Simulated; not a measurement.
MgSe: the effect of functional

MgSe:

```
Se Mg
1.0
     4.27702    0.00000    0.00000
    -2.13851    3.70401    0.00000
     0.00000    0.00000    6.90642
Se Mg
2 2
Direct
  0.33333 0.66667 0.37669
  0.66667 0.33333 0.87669
  0.33333 0.66667 0.99831
  0.66667 0.33333 0.49831
```

The cell comes from a database or a generator and needn't be the stable form of this composition.

The cell isn't the ideal one: volume scaled by 1.04.

Alike in all runs:

```yaml
Program: an electronic-structure code
Task: single point
Potentials_or_basis: built-in PAW
k_mesh: 7 × 7 × 4
Occupations: fermi-dirac, width 0.05 eV
Spin: no spin polarisation
```

```tsv
functional	cutoff	gap on the mesh (eV)	pressure (GPa)
LDA	420 eV (not typed: the program's choice for these potentials)	2.23	-3.4
PBEsol	420 eV (not typed: the program's choice for these potentials)	?	?
r2SCAN	500 eV (not typed: the program's choice for these potentials)	3.18	-1.8
```

Question: What does the run with functional PBEsol give?

Answer: gap on the mesh 2.36 eV; pressure -1.9 GPa.

Caveats: odd divisions of the mesh miss points on the zone boundary, where band edges often lie, so the gap on the mesh can be too wide; the PAW data sets come from PBE, with cores solved anew for the run's functional, which leaves a small shift of forces and pressure.

Wall-clock times with 4 atoms in the input: LDA single point, 3.8 s; PBEsol single point, 3.8 s; r2SCAN single point, 11 s. They ran on one thread of Intel Xeon at 2.3 GHz. Launch command: `dft run input.yaml --threads 1 --pin off --max-ram 3584MiB --backend cpu --events-out ev --progress --plain --runs-dir out`. This isn't a like-for-like benchmark. The hosts were shared, so the times are rough. The program was a development build.
